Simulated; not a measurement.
**Mg3Ti under changes of volume**

One of the cells (21.199 Å³/atom); the others are scaled copies at fixed shape and fractional positions:

```
Ti Mg
1.0
     3.06740    0.00000    0.00000
     0.00000    5.04957    0.00000
     0.00000    0.00000    5.47464
Ti Mg
1 3
Direct
  0.50000 0.00000 0.16729
  0.50000 0.50000 0.84596
  0.00000 0.50000 0.32300
  0.00000 0.00000 0.66375
```

The cell comes from a database or a generator and needn't be the stable form of this composition.

| Property | Result |
| --- | --- |
| Program | unnamed code |
| Functional | PBE |
| Potentials or basis | built-in PAW |
| Cutoff | 420 eV (not typed: the program's choice for these potentials) |
| k mesh | 9 × 5 × 5 |
| Occupations | fermi-dirac, width 0.05 eV |
| Spin | no spin polarisation |

```csv
volume (Å³/atom),energy over the lowest point (meV/atom),pressure (GPa),largest force (eV/Å)
19.927,9.42,3.0,0.103
20.351,3.20,1.8,0.075
20.775,0.16,0.6,0.049
21.199,0.00,-0.4,0.038
21.623,2.45,-1.4,0.055
22.047,?,?,?
22.471,14.24,-3.0,0.090
```

What does the run at 22.047 Å³/atom give?

Energy over the lowest point 7.27 meV/atom; pressure -2.2 GPa; largest force 0.073 eV/Å.

Worked out: A Birch-Murnaghan fit of order 3 (a polynomial in V^(-2/3)) to the other rows has its minimum at 21.01 Å³/atom with B0 = V·E''(V) = 51 GPa and B' = 3.9 at fixed shape and positions, which overstates the stiffness. It gives 7.27 meV/atom at 22.047 Å³/atom, against the run's 7.27, and -dE/dV = -2.2 GPa, against -2.2.

Energies are extrapolated to zero smearing.

Time and hardware: 7 timed runs behind this (PBE single point; inputs of 4 atoms) took 9.4 to 14 s of wall time each (median 11 s), on 2 threads of Intel Xeon at 2.5 GHz (Skylake/Cascade Lake). Launch command: `dft run input.yaml --threads 2 --pin off --max-ram 5120MiB --backend cpu --events-out ev --progress --plain --runs-dir out`. The hosts were shared, and the program was a development build.
